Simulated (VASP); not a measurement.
Crystal: B18AsN17 (a cell with a defect).

```
B As N
1.0
     7.49472    0.00000    0.00000
    -3.74736    6.49062    0.00000
     0.00000    0.00000    6.63570
B As N
18 1 17
Direct
  0.11111 0.22222 0.25000
  0.11125 0.55544 0.25000
  0.11125 0.88915 0.25000
  0.44418 0.22208 0.25000
  0.44418 0.55544 0.25000
  0.44444 0.88889 0.25000
  0.77790 0.22208 0.25000
  0.77778 0.55556 0.25000
  0.77790 0.88915 0.25000
  0.24393 0.08940 0.75000
  0.24393 0.48787 0.75000
  0.22305 0.77819 0.75000
  0.55514 0.11028 0.75000
  0.55789 0.44561 0.75000
  0.55514 0.77819 0.75000
  0.84547 0.08940 0.75000
  0.88772 0.44561 0.75000
  0.88772 0.77545 0.75000
  0.11111 0.22222 0.75000
  0.10948 0.56515 0.75000
  0.10948 0.87766 0.75000
  0.45567 0.22385 0.75000
  0.45567 0.56515 0.75000
  0.44444 0.88889 0.75000
  0.76818 0.22385 0.75000
  0.77778 0.55556 0.75000
  0.76818 0.87766 0.75000
  0.22239 0.11094 0.25000
  0.22239 0.44479 0.25000
  0.22224 0.77779 0.25000
  0.55555 0.11109 0.25000
  0.55555 0.44444 0.25000
  0.55555 0.77779 0.25000
  0.88854 0.11094 0.25000
  0.88889 0.44444 0.25000
  0.88889 0.77778 0.25000
```

Base run:

```yaml
Program: VASP 6.6.1
Functional: r2SCAN
Potentials_or_basis: VASP PAW PBE potentials, release 64 (B, As, N)
Cutoff: 520 eV
k_mesh: 3 × 3 × 3
Occupations: fermi-dirac, width 0.01 eV
Spin: no spin polarisation
```

Its results: band gap on the k mesh 3.26 eV, direct; pressure 17.7 GPa; largest force 0.149 eV/Å.

The run is repeated on the same cell with these changes: functional from r2SCAN to PBE; further incar settings from LREAL = Auto; ALGO = Normal; EDIFF = 1e-08; NBANDS = 96 to LREAL = Auto; ALGO = Fast; EDIFF = 1e-07; NBANDS = 96. What comes out?

Band gap on the k mesh 2.77 eV, direct; pressure 21.0 GPa; largest force 0.246 eV/Å.

Caveats: so large a pressure means that the cell lies far from this level's equilibrium, or that cutoff or potentials fall short; the potentials were made for another functional, which shifts forces and pressure (some runs).

A k mesh can miss the band edges.

Of two timed runs behind this (inputs of 36 atoms), the shorter took 5.9 min of wall time and the longer 17 min, on one MPI rank of AMD EPYC 9R14 (Zen 4). Among them: PBE single point, 5.9 min. Launch command: `mpirun -np 1 vasp_std > vasp.out`. The hosts were shared with other jobs, which can slow a run.
